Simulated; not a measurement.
## ScBiO3, space group R-3: a single point from an input typed as a dict, step by step

Computed with the Python package of the program (0.2.0).

Typed at the interpreter:
```pycon
>>> import dft as az
>>> import numpy as np
>>> config = {
...     "crystal": {
...         "lattice": [
...             [2.852786, 1.647057, 5.032606],
...             [-2.852786, 1.647057, 5.032606],
...             [0.0, -3.294113, 5.032606],
...         ],
...         "atoms": [
...             {"symbol": "Sc", "position": [0.851363, 0.851363, 0.851363]},
...             {"symbol": "Sc", "position": [0.148637, 0.148637, 0.148637]},
...             {"symbol": "Bi", "position": [0.636949, 0.636949, 0.636949]},
...             {"symbol": "Bi", "position": [0.363051, 0.363051, 0.363051]},
...             {"symbol": "O", "position": [0.977107, 0.206255, 0.553377]},
...             {"symbol": "O", "position": [0.446623, 0.022893, 0.793745]},
...             {"symbol": "O", "position": [0.793745, 0.446623, 0.022893]},
...             {"symbol": "O", "position": [0.206255, 0.553377, 0.977107]},
...             {"symbol": "O", "position": [0.553377, 0.977107, 0.206255]},
...             {"symbol": "O", "position": [0.022893, 0.793745, 0.446623]},
...         ],
...     },
...     "kpoints": {"mp_grid": {"kspacing": 0.4}},
...     "hamiltonian": {"xc": "pbesol"},
...     "scf": {"occupations": {"method": "fixed"}},
...     "basis": {"ecutwfc": 470},
...     "output": {"forces": True, "stress": True},
... }
>>> result = az.Session.from_dict(config).plan().execute()

>>> report = result.report
>>> [(site.symbol, site.position_frac.round(4).tolist()) for site in result.lattice.sites]
[(<Element.SC: 'Sc'>, [0.8514, 0.8514, 0.8514]), (<Element.SC: 'Sc'>, [0.1486, 0.1486, 0.1486]), (<Element.BI: 'Bi'>, [0.6369, 0.6369, 0.6369]), (<Element.BI: 'Bi'>, [0.3631, 0.3631, 0.3631]), (<Element.O: 'O'>, [0.9771, 0.2063, 0.5534]), (<Element.O: 'O'>, [0.4466, 0.0229, 0.7937]), (<Element.O: 'O'>, [0.7937, 0.4466, 0.0229]), (<Element.O: 'O'>, [0.2063, 0.5534, 0.9771]), (<Element.O: 'O'>, [0.5534, 0.9771, 0.2063]), (<Element.O: 'O'>, [0.0229, 0.7937, 0.4466])]
>>> report["kweights"]
[0.015625, 0.09375, 0.046875, 0.09375, 0.09375, 0.09375, 0.09375, 0.046875, 0.03125, 0.09375, 0.09375, 0.09375, 0.09375, 0.015625]
>>> result.lattice.cell_ang
array([[ 2.85278591,  1.64705688,  5.03260595],
       [-2.85278591,  1.64705688,  5.03260595],
       [ 0.        , -3.29411327,  5.03260611]])
>>> print("%-22s %14.5f eV" % ("F = E - TS", report["free_energy_ev"]))
F = E - TS               -32080.11591 eV
>>> print("%-22s %14.5f eV" % ("E", report["internal_energy_ev"]))
E                        -32080.11591 eV
>>> print("%-22s %14.5f eV" % ("Harris-Foulkes", report["harris_foulkes_ev"]))
Harris-Foulkes           -32080.11591 eV
>>> print("%-22s %14.5f eV" % ("Fermi level", report["fermi_energy_ev"]))
Fermi level                   9.47285 eV
>>> # forces, one row an atom
>>> print("forces (eV/A)")
forces (eV/A)
>>> for site, force in zip(result.lattice.sites, report["forces_ev_ang"]):
...     print(f"  {site.symbol:2s} {force[0]:9.4f} {force[1]:9.4f} {force[2]:9.4f}")
...
  Sc   -0.0000   -0.0000   -0.0766
  Sc    0.0000    0.0000    0.0766
  Bi    0.0000    0.0000    0.1802
  Bi   -0.0000   -0.0000   -0.1802
  O     0.0759    0.0343   -0.0826
  O     0.0677   -0.0486    0.0826
  O     0.0083    0.0829    0.0826
  O    -0.0083   -0.0829   -0.0826
  O    -0.0677    0.0486   -0.0826
  O    -0.0759   -0.0343    0.0826
>>> # the stress is positive in compression
>>> print("pressure by term (GPa)")
pressure by term (GPa)
>>> for term, tensor in report["stress_terms_gpa"].items():
...     if np.any(tensor):
...         print(f"  {term:28s} {np.trace(np.array(tensor)) / 3:12.3f}")
...
  kinetic                          1633.517
  hartree                           789.904
  ewald                           -2599.591
  local_pseudopotential             213.424
  nonlocal_pseudopotential         -137.791
  augmentation                      415.896
  nlcc                             -131.161
  xc                               -188.950
  augmentation_tail                  -0.046
  scf_correction                      0.000
  pulay_correction                    0.053
>>> print(f"  {'total':28s} {np.trace(np.array(report['stress_gpa'])) / 3:12.3f}")
  total                              -4.745
```

Notes:
- Total energies depend on the potentials; only differences at equal settings carry meaning. A total without «per atom» is that of the cell as typed.
- No spin polarisation was allowed.
- With fixed filling the reported Fermi level is the top filled level among the k-points of the SCF.
- Only differences from the Fermi energy are physical; the zero of the scale is a convention.
- Pressure is positive in compression.
- Spin-orbit coupling, which matters for elements this heavy, is left out.
- This cell is a computed structure, which may not be the phase found in nature.
- The whole script took 4.2 s on 1 thread of Intel(R) Xeon(R) 6975P-C (Granite Rapids), on a shared host, peak memory 0.57 GiB.

(Lines on the test bed's own set-up are left out of the output.)
